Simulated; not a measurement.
Level of theory: DFT PBE, scalar-relativistic, plane waves, PAW. All cells share a 420 eV cutoff and Γ-centred k meshes spaced at most about 0.3 Å⁻¹ (about 0.25 or finer for metals, 2π included). No spin polarisation.

Each guess is relaxed in cell and atoms at zero pressure, on a coarse mesh first where it starts far from rest and then on a converged one. The steps can't lower the symmetry of the start, but it can rise. Energies are static (0 K, no zero-point motion).

This guess for ZrSiRu isn't its lowest structure:

```cif
data_structure
_symmetry_space_group_name_H-M 'I4/mmm'
_symmetry_Int_Tables_number 139
_cell_length_a 4.7696
_cell_length_b 4.7696
_cell_length_c 9.8739
_cell_angle_alpha 90.000
_cell_angle_beta 90.000
_cell_angle_gamma 90.000
_cell_volume 224.62
loop_
_atom_site_label
_atom_site_type_symbol
_atom_site_symmetry_multiplicity
_atom_site_Wyckoff_symbol
_atom_site_fract_x
_atom_site_fract_y
_atom_site_fract_z
_atom_site_occupancy
Zr1 Zr 4 e 0.50000 0.50000 0.27669 1
Si1 Si 4 c 0.00000 0.50000 0.00000 1
Ru1 Ru 2 b 0.50000 0.50000 0.00000 1
Ru2 Ru 2 a 0.00000 0.00000 0.00000 1
```

Question: Where does the relaxation end?

Answer: I4/mmm at 18.7 Å³/atom → P4/mmm at 19.3 Å³/atom. Conventional cell: a = 3.350 Å, c = 5.167 Å. Zr is surrounded by 2 Ru at 2.58 Å, 4 Zr at 3.35 Å and 8 Si at 3.50 Å; Si is surrounded by 4 Ru at 2.37 Å; around Ru lie 4 Si at 2.37 Å and 2 Zr at 2.58 Å.

```
Zr Si Ru
1.0
     3.34982    0.00000    0.00000
     0.00000    3.34982    0.00000
     0.00000    0.00000    5.16656
Zr Si Ru
1 1 1
Direct
  0.00000 0.00000 0.50000
  0.50000 0.50000 0.00000
  0.00000 0.00000 0.00000
```

Question: Compare it with the lowest ZrSiRu structure at this level.

Answer: It lies 1.11 eV/atom above the lowest of the 4 forms computed, a structure that the Crystallography Open Database (COD) lists. Space group P-62m (No. 189), hexagonal, a = 6.698 Å, c = 3.715 Å. Zr is surrounded by 5 Si at 2.74–2.78 Å, 6 Ru at 2.94–3.05 Å, 4 Zr at 3.49 Å and 2 Zr at 3.72 Å; around Si on a site of symmetry -62m lie 6 Ru at 2.48 Å and 3 Zr at 2.78 Å; Si on a site of symmetry -6 has 3 Ru at 2.58 Å and 6 Zr at 2.74 Å; around Ru lie 4 Si at 2.48–2.58 Å, 2 Ru at 2.84 Å and 6 Zr at 2.94–3.05 Å. That form has 16.0 Å³/atom and no gap on its mesh, nor has the guess's end. Counting Si atoms around Ru and Zr (those within 1.25 times the shortest such distance or 1.15 times the sum of covalent radii; the shortest distance is added where it is long for a bond), the guess's end has Zr 8 from 3.5 Å, Ru 4 and the lowest form has Zr 5, Ru 4.

Some types were kept out of the candidates beforehand, so the set may lack a known form.
